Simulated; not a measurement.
The cell is the one relaxed in the Materials Project (mp-1018029), not relaxed further here; entries there can be hypothetical.

An input for CuPd: DFT, PBE, all-electron LAPW, scalar-relativistic.

```yaml
crystal:
  lattice:
    - [2.98041717, 0.0, 0.0]
    - [0.0, 2.98041717, 0.0]
    - [0.0, 0.0, 2.98041717]
  atoms:
    - { symbol: Cu, position: [0.0, 0.0, 0.0] }
    - { symbol: Pd, position: [0.5, 0.5, 0.5] }
kpoints:
  mp_grid: { grid: [12, 12, 12] }
  band_path:
    path:
      - [0.0, 0.0, 0.0]
      - [0.0, 0.5, 0.0]
      - [0.5, 0.5, 0.0]
      - [0.0, 0.0, 0.0]
      - [0.5, 0.5, 0.5]
      - [0.0, 0.5, 0.0]
      - [0.5, 0.5, 0.5]
      - [0.5, 0.5, 0.0]
    npoints: 5
scf:
  occupations: { method: fermi_dirac, width: 0.08 }
hamiltonian:
  xc: pbe
  pseudopotentials: { kind: all_electron, lapw: { basis_error: 0.00025 } }
output:
  forces: true
  stress: true
  eigenvalues: true
```

The results part of the log:

```
SCF 1 converged in 11 iterations: F = -182341.206167 eV  dr2 = 8.30e-9
NSCF: frozen V_eff on 36 k-points
SCF converged after 11 iterations
Free energy (F): -182341.206167 eV
Harris-Foulkes:  -182341.206167 eV  (|F-HF|=2.86e-8)
Internal energy: -182341.175634 eV  (E = F + TS)
E sigma→0 (E₀):  -182341.190901 eV
Entropy (-TS):   -0.030533 eV (-15.267 meV/atom)
Fermi energy:    19.049263 eV
--- Per-component energies (eV) ---
  E_band       = -3498.080514
  E_kinetic    = 189107.301170
  E_xc         = -5764.207139
  E_electrostatic = -365684.269665  (all electrons and nuclei)
  E_smearing   = -0.030533  (= −TS)
  E_closure    = 0.000000  (closes the sum)
  E_atoms      = -182333.494541  (free atoms, spherical and without spin; not in F)
  Σ components = -182341.206167   (vs F -182341.206167, Δ=0.00e0)
  Basis errors (estimates in eV, not in F): energy 6.4e-5 per atom: plane waves 5.6e-5 (2.9e-5 summed), levels above the bands 1.4e-53, relativity 7.6e-9, radial functions 8.2e-6, core shells 2.7e-7; eigenvalues (radial functions only) 3.1e-7; not estimated: angular momenta, meshes, grids; target (lapw.basis_error) 2.5e-4; muffin-tin radii Cu 1.274 Å, Pd 1.307 Å
--- Forces (eV/Å), atoms counted from 1 ---
  atom   1  Cu    -0.00000000     0.00000000    -0.00000000
  atom   2  Pd    -0.00000000     0.00000000     0.00000000
  max |Σ_I F_I| component: 6.71e-30 eV/Å
--- Stress (GPa, compression-positive) ---
        5.680457      -0.000000       0.000000
       -0.000000       5.680457       0.000000
        0.000000       0.000000       5.680457
  P = ⅓ Tr σ = 5.6805 GPa (56.805 kbar)
--- Band table (eV; the first three rows and the last of 84) ---
  k-point 0: bands = ["-305.0116", "-305.0116", "-305.0116", "-305.0078", "-305.0078", "-92.7036", "-64.7803", "-50.0815", "-50.0815", "-50.0815", "-30.4759", "-30.4759", "-30.4759", "11.1950", "14.4566", "14.4566", "16.5781", "16.5781", "16.5781", "17.9137", "17.9137", "18.8950", "18.8950", "18.8950", "28.0058", "28.0058", "28.0058", "35.0710", "35.0710"]
  k-point 1: bands = ["-305.0116", "-305.0116", "-305.0116", "-305.0078", "-305.0078", "-92.7036", "-64.7799", "-50.0820", "-50.0815", "-50.0815", "-30.4823", "-30.4754", "-30.4754", "11.3296", "14.5102", "14.5252", "16.5767", "16.5767", "16.6134", "17.8583", "17.9358", "18.7700", "18.7700", "18.8561", "27.1860", "28.2819", "28.2819", "34.9724", "35.3742"]
  k-point 2: bands = ["-305.0116", "-305.0116", "-305.0116", "-305.0078", "-305.0078", "-92.7035", "-64.7788", "-50.0835", "-50.0813", "-50.0813", "-30.4997", "-30.4742", "-30.4742", "11.7239", "14.6675", "14.7127", "16.5775", "16.5775", "16.7168", "17.6958", "17.9989", "18.4459", "18.4459", "18.7428", "25.4626", "29.0567", "29.0567", "34.7028", "35.4595"]
  k-point 83: bands = ["-305.0116", "-305.0116", "-305.0116", "-305.0078", "-305.0078", "-92.7023", "-64.7622", "-50.0885", "-50.0885", "-50.0885", "-30.5523", "-30.5523", "-30.5523", "15.1014", "15.1014", "15.1014", "16.3891", "16.3891", "16.3891", "17.7925", "17.7925", "18.8144", "18.8144", "25.4367", "27.0098", "27.0098", "27.0098", "28.3705", "28.3705"]
```

The run behind this (2 atoms in its input) took 39 s of wall time on one thread (processor not recorded). The program was a development build.
